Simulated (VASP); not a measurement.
Write the native input for VASP 6.6.1 that does the following.

```yaml
Task: single point
Functional: PBE
Potentials_or_basis: VASP PAW PBE potentials, release 64 (Sn_d_GW, S_GW)
Cutoff: 500 eV
k_mesh: 4 × 4 × 4
Occupations: gaussian, width 0.02 eV
Spin: no spin polarisation
Further_INCAR_settings: ALGO = Normal; EDIFF = 1e-06; NBANDS = 17
```

The structure of SnS lies in POSCAR:

```
SnS
1.0
    0.0000000000      2.9000000000      2.9000000000
    2.9000000000      0.0000000000      2.9000000000
    2.9000000000      2.9000000000      0.0000000000
Sn S
1 1
Direct
    0.5000000000      0.5000000000      0.5000000000
    0.0000000000      0.0000000000      0.0000000000
```

Measurements of this composition are mostly on another form, of space group No. 62.

One way to write it, as run:

INCAR

```
SYSTEM = SnS
PREC     = Accurate       ! precision mode
ENCUT    = 500            ! plane-wave cutoff, eV
EDIFF    = 1E-6           ! SCF threshold, eV
ISMEAR   = 0              ! smearing method
SIGMA    = 0.02           ! smearing width, eV
LREAL    = .FALSE.        ! projectors in reciprocal space
LASPH    = .TRUE.         ! aspherical terms in the spheres
NELM     = 80             ! most SCF steps
ALGO     = Normal         ! electronic algorithm
ISIF     = 2              ! what is computed and relaxed
LWAVE    = .FALSE.        ! write WAVECAR
LCHARG   = .TRUE.         ! write CHGCAR
GGA      = PE             ! functional
LELF     = .TRUE.         ! ELF
LVHAR    = .TRUE.       
NBANDS   = 17             ! bands
```

KPOINTS

```
regular mesh
0
G
  4 4 4
  0 0 0
```

Potentials or basis: VASP PAW PBE potentials, release 64 (Sn_d_GW, S_GW).

Launch:

```sh
$ cat potpaw_PBE.64/Sn_d_GW/POTCAR potpaw_PBE.64/S_GW/POTCAR > POTCAR
$ mpirun -np 1 vasp_std > vasp.out
```

Results of the run:

- Pressure: -0.3 GPa
- Band gap on the k mesh: 0.61 eV, direct

Caveat: the k mesh is coarse (spacing up to 0.47 Å⁻¹), so the values aren't converged; spin-orbit coupling is left out, which moves the levels of the heavy elements.

It took 6.8 s on 1 thread of AMD EPYC 9R45 96-Core Processor (Zen 5), with other jobs on the host, peak memory 0.14 GiB.
